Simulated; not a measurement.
MgZn2O3 (P-3m1) from a database of computed structures, relaxed with r2SCAN, was run under altered settings. All numbers are computed, without spin polarisation but where a row says otherwise.

```
CELL_PARAMETERS angstrom
3.00571 0.00000 0.00000
-1.50285 2.60302 0.00000
0.00000 0.00000 7.34291
ATOMIC_POSITIONS crystal
Mg 0.00000 0.00000 0.00000
Zn 0.33333 0.66667 0.66829
Zn 0.66667 0.33333 0.33171
O 0.33333 0.66667 0.16137
O 0.66667 0.33333 0.83863
O 0.00000 0.00000 0.50000
```

The base run's other keys:
```yaml
kpoints:
  mp_grid: { grid: [6, 6, 2] }
hamiltonian:
  xc: r2scan
scf:
  occupations: { method: fixed }
  n_extra_bands: 5
```

It takes 7 iterations with 1515 plane waves at 500 eV and 14 k points, and leaves a mean stress of 0.00 GPa. The gap over this mesh is 2.621 eV. It ran on 4 threads of Intel(R) Xeon(R) 6975P-C (Granite Rapids) (shared host).

Outcomes, with energy and stress as changes against the base:
```tsv
setting	outcome	ΔF (meV/atom)	Δ mean stress (GPa)	gap on the mesh (eV)	iterations	wall time
crystal.symmetry.detect: false	converged	0.0	0.00	2.621	7	2.5 s
hamiltonian.dispersion: d4	converged	-95	-1.55	2.621	7	1.1 s
scf.mixing.beta: 0.05	converged	0.0	0.00	2.621	10	1.1 s
scf.occupations: fermi_dirac 0.05	converged	0.0	0.00	2.621	7	0.95 s
scf.convergence.dr2_threshold: 1e-12	converged	0.0	0.00	2.621	13	1.3 s
hamiltonian.dispersion: rvv10	converged	–	-1.54	2.583	8	1.9 s
basis.ecutwfc: 500	converged	0.0	0.00	2.621	7	1 s
kpoints.mp_grid.shift: [0, 0, 0.5]	converged	-0.3	+0.02	3.206	7	0.92 s
scf.mixing.beta: 1.0	converged	0.0	0.00	2.621	9	1.1 s
kpoints.mp_grid.grid: [3, 3, 3]	converged	+28	+0.22	2.598	8	0.88 s
basis.ecutrho_ratio: 8	converged	-0.1	0.00	2.621	7	1.3 s
scf.mixing.beta: 5.0	refused	–	–	–	–	0.02 s
scf.max_iter: 1	not converged	–	–	–	1	0.5 s
```
A dash marks a value that wasn't obtained or can't be compared. Stress is positive in compression. The base took 1.2 s.

- hamiltonian.dispersion: d4. The free energy moves by -95 meV an atom, the mean stress by -1.55 GPa and the gap on the mesh by 0.000 eV (to 2.621). A pairwise correction adds to energy, forces and stress and leaves the bands alone.
- hamiltonian.dispersion: rvv10. The mean stress moves by -1.54 GPa and the gap on the mesh by -0.038 eV (to 2.583).
- kpoints.mp_grid.shift: [0, 0, 0.5]. The free energy moves by -0.3 meV an atom, the mean stress by +0.02 GPa and the gap on the mesh by +0.585 eV (to 3.206). The gap changes mostly because other points are sampled; a mesh that misses a band edge overestimates it.
- kpoints.mp_grid.grid: [3, 3, 3]. The free energy moves by +28 meV an atom, the mean stress by +0.22 GPa and the gap on the mesh by -0.023 eV (to 2.598). The mesh is too coarse.
- scf.mixing.beta: 5.0. The program doesn't start. Error: invalid value for `scf.mixing.beta`: must be finite and in (0, 1]; got 5
- scf.max_iter: 1. No converged result was reached. It stopped after 1 iteration; the base needs 7. Nothing that it printed is a property of the solid. Error: did not converge after 1 iteration: tau_residual = 1.66e-1 (threshold 1.00e-7), under the density mixer `msr1`, which `scf.mixing.algorithm: auto` chose by the deck's other keys (type `scf.mixing.algorithm: msr1` to keep it) […]

Within 1 meV an atom, 0.1 GPa and 0.005 eV of the base stay: crystal.symmetry.detect: false; scf.mixing.beta: 0.05; scf.occupations: fermi_dirac 0.05; scf.convergence.dr2_threshold: 1e-12; basis.ecutwfc: 500; scf.mixing.beta: 1.0; basis.ecutrho_ratio: 8.
